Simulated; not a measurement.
## TiAu under changes of volume

One of the cells (16.869 Å³/atom); the others are scaled copies at fixed shape and fractional positions:

```
CELL_PARAMETERS angstrom
4.61507 0.00000 0.00000
0.00000 2.95519 0.00000
0.00000 0.00000 4.94751
ATOMIC_POSITIONS crystal
Au 0.75000 0.50000 0.67589
Au 0.25000 0.50000 0.32411
Ti 0.75000 0.00000 0.17981
Ti 0.25000 0.00000 0.82019
```

The cell is a database's computed one.

```yaml
Program: an electronic-structure code
Functional: LDA
Potentials_or_basis: built-in PAW
Cutoff: "420 eV (not typed: the program's choice for these potentials)"
k_mesh: 6 × 9 × 6
Occupations: fermi-dirac, width 0.05 eV
Spin: no spin polarisation
```

| volume (Å³/atom) | energy over the lowest point (meV/atom) | pressure (GPa) | largest force (eV/Å) |
| --- | --- | --- | --- |
| 15.857 | 0.00 | -0.9 | 0.242 |
| 16.194 | 5.90 | -4.4 | 0.278 |
| 16.532 | 18.75 | -7.6 | 0.308 |
| 16.869 | 37.74 | -10.3 | 0.334 |
| 17.206 | 62.15 | -12.7 | 0.356 |
| 17.544 | 91.34 | -14.8 | 0.374 |
| 17.881 | ? | ? | ? |

Task: What does the run at 17.881 Å³/atom give?

Result: Energy over the lowest point 124.71 meV/atom; pressure -16.7 GPa; largest force 0.389 eV/Å.

Worked out: A Birch-Murnaghan fit of order 3 (a polynomial in V^(-2/3)) to the other rows has its minimum at 15.77 Å³/atom, just outside them, with B0 = V·E''(V) = 182 GPa and B' = 4.9 at fixed shape and positions, which overstates the stiffness. It gives 124.65 meV/atom at 17.881 Å³/atom, against the run's 124.71, and -dE/dV = -16.7 GPa, against -16.7.

Energies are extrapolated to zero smearing.

Caveats: the PAW data sets come from PBE, with cores solved anew for the run's functional, which leaves a small shift of forces and pressure.

Run times: 7 timed runs behind this (LDA single point; inputs of 4 atoms) took 3.5 to 5 s of wall time each (median 3.9 s), on 2 threads of AMD EPYC 7R43 (Zen 3). Launch command: `dft run input.yaml --threads 2 --pin off --max-ram 5632MiB --backend cpu --events-out ev --progress --plain --runs-dir out`. The hosts were shared with other jobs. The program was a development build.
